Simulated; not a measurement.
**Sensitivity of the gradients in Ga₅CuSe₈ to the input**

Cell: a Materials Project structure (computed, not necessarily an observed phase), atoms as given.

Space group P-42m (No. 111); a = 5.4738, c = 11.1948 Å.

| site | Wyckoff | site symmetry | x | y | z |
| --- | --- | --- | --- | --- | --- |
| Ga1 | 4m | 2.. | 0.0000 | 0.5000 | 0.2549 |
| Ga5 | 1a | -42m | 0.0000 | 0.0000 | 0.0000 |
| Cu | 1b | -42m | 0.5000 | 0.5000 | 0.5000 |
| Se7 | 4n | ..m | 0.2645 | 0.2645 | 0.1168 |
| Se11 | 4n | ..m | 0.2411 | 0.2411 | 0.6195 |

One atom of each set is listed.

Reference run. Level of theory: DFT, PBE, plane waves and PAW (field gradients read without the response of the frozen cores, which leaves them typically 4 to 6 % off), scalar-relativistic, 420 eV cutoff, Γ-centred 5×5×3 k-points, Fermi–Dirac smearing 0.02 eV.

Problem. The input is changed as follows: `hamiltonian.xc`: pbe → rpbe. What happens to V_zz (10²¹ V/m²) and η?

Solution. 

```
site  V_zz reference  η reference  V_zz changed  η changed
 Ga1           -3.84         0.68         -3.87       0.68
 Ga5          -0.058         0.00        -0.056       0.00
  Cu           -1.45         0.00         -1.48       0.00
 Se7          -18.47         0.28        -18.59       0.28
Se11           -26.8         0.50         -26.8       0.50
```

The largest change of V_zz is on Se7, from -18.47 to -18.59. In per cent, |V_zz| changes by +1 on Ga, +2 on Cu, 0 to +1 on Se (all sites that start above 0.5). SCF iterations: 9 and 9.

On the reference run: The largest force is 0.3 eV/Å, so the atoms aren't at the calculated equilibrium and relaxing them would move these values. With a gap of 0.5 eV on this mesh, small gradients can still move by 0.1 × 10²¹ V/m² or more as the k-mesh gets denser.

Timing: of two timed runs behind this (inputs of 14 atoms), the shorter took 56 s of wall time and the longer 58 s, on one thread of Intel Xeon Platinum 8488C (Sapphire Rapids). Launch command: `dft run input.yaml --threads 1 --pin off --max-ram 3072MiB --backend cpu --events-out ev --progress --plain --runs-dir out`. The hosts were shared, and the program was a development build.
